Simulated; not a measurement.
## Varying the input for Mg

The reference input for the program (plane-wave DFT with PAW):

```yaml
crystal:
  lattice:
    - [3.0502998005, 0.0, 0.0]
    - [-1.5251499003, 2.6416371164, 0.0]
    - [0.0, 0.0, 3.04483757]
  atoms:
    - { symbol: Mg, position: [0.0, 0.0, 0.0] }
basis:
  ecutwfc: 420
kpoints:
  mp_grid: { grid: [9, 9, 8] }
hamiltonian:
  xc: pbe
scf:
  occupations: { method: gaussian, width: 0.1 }
output:
  forces: true
  stress: true
  eigenvalues: true
```

Command:

```bash
dft run input.yaml --threads 1 --pin off --max-ram 1331MiB --backend cpu --events-out ev --progress --plain --runs-dir out
```

The run converges in 6 SCF iterations on 60 irreducible k-points: pressure 1.27 GPa, no gap.

Settings here are deliberately varied, not converged. Each trial's input is given as a difference from the reference's; energies are extrapolated to zero smearing where there is one, and pressure is positive in compression.

Trial 1:

```diff
 basis:
-  ecutwfc: 420
+  ecutwfc: 380
+  ecutrho_ratio: 2
 scf:
+  max_iter: 90
```

The run converges in 6 SCF iterations on 60 irreducible k-points: energy 0.04 meV per atom above the reference, pressure 1.28 GPa, no gap. It warns that the cutoff lies under the recommended one, 420 eV for these potentials.

Trial 2:

```diff
 crystal:
   atoms:
-    - { symbol: Mg, position: [0.0, 0.0, 0.0] }
+    - { symbol: Mg, position: [0.0, 0.0, 0.0], spin: 4.0 }
 kpoints:
-  mp_grid: { grid: [9, 9, 8] }
+  mp_grid: { grid: [3, 3, 4] }
+  band_path: { path: [VBM, CBM], npoints: 5 }
 hamiltonian:
-  xc: pbe
+  xc: pw92
 scf:
-  occupations: { method: gaussian, width: 0.1 }
+  occupations: { method: cold, width: 0.0072 }
+  lower_state_search: "off"
+  n_extra_bands: 3
 output:
+  populations: true
+magnetization:
+  spin_polarized: true
```

The run converges in 13 SCF iterations on 9 irreducible k-points: pressure -0.56 GPa, no gap, cell moment 0.17 μB. It warns that the bands leave little room for a larger moment; that the starting moments were lost; that the state wasn't tested for a lower one.

Trial 3:

```diff
 kpoints:
-  mp_grid: { grid: [9, 9, 8] }
+  mp_grid: { grid: [6, 6, 4] }
 hamiltonian:
-  xc: pbe
+  xc: rpbe
 scf:
+  n_extra_bands: 12
```

The run converges in 6 SCF iterations on 21 irreducible k-points: pressure 2.11 GPa, no gap.

Trial 4:

```diff
 kpoints:
-  mp_grid: { grid: [9, 9, 8] }
+  mp_grid: { kspacing: 0.48 }
 hamiltonian:
+  dispersion: d3bj
 output:
-  stress: true
+  stress: false
```

The run converges in 6 SCF iterations on 15 irreducible k-points: no gap.

Cost: 5 timed runs behind this took 0.83 to 4.7 s of wall time each (median 2.7 s), on one thread (processor not recorded). For example: PBE+D3(BJ) single point, 0.83 s; RPBE single point, 1.4 s; PBE single point (2 runs), 2.7 to 2.8 s each. Each time covers all that its run computed. The program was a development build.
